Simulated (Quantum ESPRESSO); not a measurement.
# MoP (P-6m2) in Quantum ESPRESSO: further runs, part 3 of 3

Quantum ESPRESSO 7.5. Earlier steps stand in the parts before.

### Step 4. Phonons, LDA

File pw.in:

```
&CONTROL
  calculation = 'scf'
  prefix = 'pwscf'
  outdir = './tmp'
  pseudo_dir = './pseudo'
  tprnfor = .true.
  tstress = .true.
  disk_io = 'low'
/
&SYSTEM
  ibrav = 0
  nat = 2
  ntyp = 2
  ecutwfc = 36
  ecutrho = 216
  nbnd = 16
  occupations = 'smearing'
  smearing = 'mv'
  degauss = 0.01999163
/
&ELECTRONS
  conv_thr = 4d-10
  electron_maxstep = 120
  mixing_beta = 0.5
/
ATOMIC_SPECIES
Mo    95.9500 Mo.LDA_PW-JTH.UPF
P     30.9738 P.LDA_PW-JTH.UPF
CELL_PARAMETERS angstrom
   3.2230000000    0.0000000000    0.0000000000
  -1.6115000000    2.7911998764    0.0000000000
   0.0000000000    0.0000000000    3.1910000000
ATOMIC_POSITIONS crystal
Mo     0.0000000000    0.0000000000    0.0000000000
P      0.3333333333    0.6666666667    0.5000000000
K_POINTS automatic
10 10 8 0 0 0
```

File relax.in:

```
&CONTROL
  calculation = 'vc-relax'
  prefix = 'pwscf'
  outdir = './tmp'
  pseudo_dir = './pseudo'
  tprnfor = .true.
  tstress = .true.
  disk_io = 'low'
  nstep = 40
  forc_conv_thr = 0.0001
  etot_conv_thr = 1d-06
/
&SYSTEM
  ibrav = 0
  nat = 2
  ntyp = 2
  ecutwfc = 36
  ecutrho = 216
  nbnd = 16
  occupations = 'smearing'
  smearing = 'mv'
  degauss = 0.01999163
/
&ELECTRONS
  conv_thr = 4d-10
  electron_maxstep = 120
  mixing_beta = 0.5
/
&IONS
  ion_dynamics = 'bfgs'
/
&CELL
  cell_dynamics = 'bfgs'
  press = 0
  press_conv_thr = 0.2
/
ATOMIC_SPECIES
Mo    95.9500 Mo.LDA_PW-JTH.UPF
P     30.9738 P.LDA_PW-JTH.UPF
CELL_PARAMETERS angstrom
   3.2230000000    0.0000000000    0.0000000000
  -1.6115000000    2.7911998764    0.0000000000
   0.0000000000    0.0000000000    3.1910000000
ATOMIC_POSITIONS crystal
Mo     0.0000000000    0.0000000000    0.0000000000
P      0.3333333333    0.6666666667    0.5000000000
K_POINTS automatic
10 10 8 0 0 0
```

File scf2.in:

```
&CONTROL
  calculation = 'scf'
  prefix = 'pwscf'
  outdir = './tmp'
  pseudo_dir = './pseudo'
  tprnfor = .true.
  tstress = .true.
  disk_io = 'low'
/
&SYSTEM
  ibrav = 0
  nat = 2
  ntyp = 2
  ecutwfc = 36
  ecutrho = 216
  nbnd = 16
  occupations = 'smearing'
  smearing = 'mv'
  degauss = 0.01999163
/
&ELECTRONS
  conv_thr = 1d-13
  electron_maxstep = 120
  mixing_beta = 0.5
  startingpot = 'file'
  startingwfc = 'file'
/
ATOMIC_SPECIES
Mo    95.9500 Mo.LDA_PW-JTH.UPF
P     30.9738 P.LDA_PW-JTH.UPF
CELL_PARAMETERS angstrom
   3.1909078115    0.0000000000    0.0000000000
  -1.5954539058    2.7634072259    0.0000000000
   0.0000000000    0.0000000000    3.1570692368
ATOMIC_POSITIONS crystal
Mo     0.0000000000    0.0000000000    0.0000000000
P      0.3333333333    0.6666666667    0.5000000000
K_POINTS automatic
10 10 8 0 0 0
```

File ph.in:

```
phonons of MoP
&INPUTPH
  prefix = 'pwscf'
  outdir = './tmp'
  tr2_ph = 1d-16
  fildyn = 'dyn'
  niter_ph = 60
  alpha_mix(1) = 0.4
/
0.0000000000 0.0000000000 0.0000000000
```

File dynmat.in:

```
&INPUT
  fildyn = 'dyn'
  asr = 'crystal'
  filout = 'dynmat.disp'
  fileig = 'dynmat.eig'
/
```

Potentials or basis: JTH 2.0 LDA.

On the command line:

```sh
OMP_NUM_THREADS=1 pw.x -in pw.in > pw.out
OMP_NUM_THREADS=1 pw.x -in relax.in > relax.out
OMP_NUM_THREADS=1 pw.x -in scf2.in > scf2.out
OMP_NUM_THREADS=1 ph.x -in ph.in > ph.out
OMP_NUM_THREADS=1 dynmat.x -in dynmat.in > dynmat.out
```

pw.out:

```text
This program is part of the open-source Quantum ESPRESSO suite
     for quantum simulation of materials; please cite
         "P. Giannozzi et al., J. Phys.:Condens. Matter 21 395502 (2009);
         "P. Giannozzi et al., J. Phys.:Condens. Matter 29 465901 (2017);
         "P. Giannozzi et al., J. Chem. Phys. 152 154105 (2020);
     in publications or presentations arising from this work. More details at

     file Mo.LDA_PW-JTH.UPF: wavefunction(s)  4S 5S 4P 0P 4D 0D renormalized
     file P.LDA_PW-JTH.UPF: wavefunction(s)  0S 0P renormalized
     Message from routine setup:
     using ibrav=0 with symmetry is DISCOURAGED, use correct ibrav instead

     G-vector sticks info
     --------------------
     sticks:   dense  smooth     PW     G-vecs:    dense   smooth      PW
     Sum         559     367    121                10403     5681    1057

     Using Slab Decomposition

     bravais-lattice index     =            0
     lattice parameter (alat)  =       6.0906  a.u.
     unit-cell volume          =     193.7201 (a.u.)^3
     number of atoms/cell      =            2
     number of atomic types    =            2
     number of electrons       =        19.00
     number of Kohn-Sham states=           16
     kinetic-energy cutoff     =      36.0000  Ry
     charge density cutoff     =     216.0000  Ry
     scf convergence threshold =      4.0E-10
     mixing beta               =       0.5000
     number of iterations used =            8  plain     mixing
     Exchange-correlation= SLA PW NOGX NOGC
[... 142 lines left out ...]
     Davidson diagonalization with overlap
     ethr =  1.00E-02,  avg # of iterations =  5.1

     negative rho (up, down):  4.135E-04 0.000E+00
[... 67 lines left out ...]
     iteration #  9     ecut=    36.00 Ry     beta= 0.50
     Davidson diagonalization with overlap
     ethr =  1.35E-11,  avg # of iterations =  2.3

     negative rho (up, down):  6.231E-04 0.000E+00

     End of self-consistent calculation

          k = 0.0000 0.0000 0.0000 (   701 PWs)   bands (ev):

   -44.1970 -18.4093 -18.1831 -18.1831   2.9676  12.6628  13.5637  13.5637
    16.1595  17.1447  17.1447  20.9784  20.9784  22.3867  25.8412  25.8437
[... 138 lines left out ...]
   -44.1473 -18.5903 -18.4874 -18.2383   5.8134  10.3446  11.9318  12.6930
    15.6004  18.1999  18.2420  20.4177  22.1231  22.5077  23.9209  26.7334

          k = 0.0000-0.5774-0.5050 (   724 PWs)   bands (ev):

   -44.1444 -18.6285 -18.4803 -18.2340   5.8106  10.7456  11.6015  12.4464
    15.8202  18.2985  18.6772  20.4133  21.8753  23.0975  23.5490  25.1735

          k = 0.1000 0.1732 0.0000 (   702 PWs)   bands (ev):
[... 196 lines left out ...]
   -44.1410 -18.6202 -18.4132 -18.3456   6.0469  10.1105  11.1595  13.6070
    15.4531  18.4402  20.1237  20.4079  21.2938  22.4832  22.4970  26.8371

     the Fermi energy is    16.8361 ev

!    total energy              =    -408.86651080 Ry
     total all-electron energy =      -408.866511 Ry
     estimated scf accuracy    <          6.9E-11 Ry
     smearing contrib. (-TS)   =       0.00060987 Ry
     internal energy E=F+TS    =    -408.86712067 Ry

     The total energy is F=E-TS. E is the sum of the following terms:
     one-electron contribution =     -24.24347756 Ry
     hartree contribution      =      27.64903557 Ry
     xc contribution           =     -20.25001608 Ry
     ewald contribution        =    -126.41765162 Ry
     one-center paw contrib.   =    -265.60501097 Ry

     convergence has been achieved in   9 iterations

     negative rho (up, down):  6.231E-04 0.000E+00

     Forces acting on atoms (cartesian axes, Ry/au):

     atom    1 type  1   force =     0.00000000    0.00000000    0.00000000
     atom    2 type  2   force =     0.00000000    0.00000000    0.00000000

     Total force =     0.000000     Total SCF correction =     0.000000

     Computing stress (Cartesian axis) and pressure

     negative rho (up, down):  6.231E-04 0.000E+00
          total   stress  (Ry/bohr**3)                   (kbar)     P=      -72.49
  -0.00044658  -0.00000000  -0.00000000          -65.69       -0.00       -0.00
  -0.00000000  -0.00044658   0.00000000           -0.00      -65.69        0.00
   0.00000000  -0.00000000  -0.00058521            0.00       -0.00      -86.09

=------------------------------------------------------------------------------=
   JOB DONE.
=------------------------------------------------------------------------------=
```

relax.out:

```text
This program is part of the open-source Quantum ESPRESSO suite
     for quantum simulation of materials; please cite
         "P. Giannozzi et al., J. Phys.:Condens. Matter 21 395502 (2009);
         "P. Giannozzi et al., J. Phys.:Condens. Matter 29 465901 (2017);
         "P. Giannozzi et al., J. Chem. Phys. 152 154105 (2020);
[... 3335 lines left out ...]
  -0.00000000  -0.00000077  -0.00000000           -0.00       -0.11       -0.00
  -0.00000000   0.00000000  -0.00000018           -0.00        0.00       -0.03

=------------------------------------------------------------------------------=
   JOB DONE.
=------------------------------------------------------------------------------=
```

scf2.out:

```text
This program is part of the open-source Quantum ESPRESSO suite
     for quantum simulation of materials; please cite
         "P. Giannozzi et al., J. Phys.:Condens. Matter 21 395502 (2009);
         "P. Giannozzi et al., J. Phys.:Condens. Matter 29 465901 (2017);
         "P. Giannozzi et al., J. Chem. Phys. 152 154105 (2020);
[... 579 lines left out ...]
  -0.00000000  -0.00000083  -0.00000000           -0.00       -0.12       -0.00
   0.00000000  -0.00000000  -0.00000025            0.00       -0.00       -0.04

=------------------------------------------------------------------------------=
   JOB DONE.
=------------------------------------------------------------------------------=
```

It took 4.7 min on 1 thread of Arm Neoverse V1, shared host; peak memory 0.08 GiB.

Results:

* Free energy: -5562.9312 eV
* Relaxed volume: 13.92 Å³/atom
* Relaxed cell: a = 3.191 Å, b = 3.191 Å, c = 3.157 Å, α = 90.00°, β = 90.00°, γ = 120.00°
* Space group after relaxing (to 0.05 Å): P-6m2 (No. 187)
* Pressure after relaxing: 0.0 GPa
* Band gap on the k mesh: none (metal or under the smearing width)
* Highest phonon frequency at Γ: 420 cm⁻¹

The path:
| step | energy change (eV) | largest force (eV/Å) | pressure (GPa) | volume (Å³) |
| --- | --- | --- | --- | --- |
| 1 | 0.0000 | 0.0000 | -7.25 | 28.71 |
| 2 | -0.0191 | 0.0000 | 1.77 | 27.66 |
| 3 | -0.0203 | 0.0000 | -0.11 | 27.86 |
| 4 | -0.0203 | 0.0000 | -0.02 | 27.84 |
| 5 | -0.0203 | 0.0000 | 0.00 | 27.84 |

Final structure:
```yaml
crystal:
  lattice:
    - [3.19091, 0.00000, 0.00000]
    - [-1.59545, 2.76341, 0.00000]
    - [0.00000, 0.00000, 3.15707]
  atoms:
    - { symbol: Mo, position: [0.00000, 0.00000, 0.00000] }
    - { symbol: P, position: [0.33333, 0.66667, 0.50000] }
```

Levels at points of the mesh, in eV from the Fermi level:
```tsv
k point	band 8	band 9	band 10	band 11	band 12	band 13
(0.00, 0.00, 0.00)	-3.38	-0.63	0.33	0.33	4.30	4.30
(0.00, 0.00, -0.50)	-2.77	-1.74	-1.74	1.42	3.03	3.03
(0.00, -0.50, 0.00)	-3.89	-1.23	-0.40	1.82	2.50	4.81
(0.00, -0.50, -0.50)	-4.53	-1.03	1.54	1.95	3.75	5.26
```

Phonon frequencies in cm⁻¹ (negative: imaginary):
| q point | frequencies |
| --- | --- |
| (0.000, 0.000, 0.000) | 1 1 1 417 420 420 |

Optical modes at Γ, degenerate ones joined:
```csv
cm⁻¹,components,symmetry,active in
417,1,A''2,IR
420,2,E',IR and Raman
```

Caveat: the mesh is thin for the phonons of a metal; the cutoff is low for these files, which shifts pressure and relaxed volume.

### Step 5. The runs side by side

```csv
level,potentials or basis,cutoff (eV),smearing,form of the LDA correlation,gap on the mesh (eV),pressure (GPa)
PBEsol,GBRV 1.5 PBEsol,612,methfessel-paxton 0.136 eV,-,none,0.0
PBE,JTH 2.0 PBE,490,gaussian 0.272 eV,-,none,0.0
LDA,JTH 2.0 LDA,490,cold 0.272 eV,PW92,none,0.0
```

Alike in all rows: task phonons; no spin polarisation; cell relaxed; k mesh 10 × 10 × 8.

Caveats: the mesh is thin for the phonons of a metal; the cutoff is low for these files, which shifts pressure and relaxed volume (some runs).

Total energies depend on the potentials used, so only differences within one code and one set of settings carry meaning.
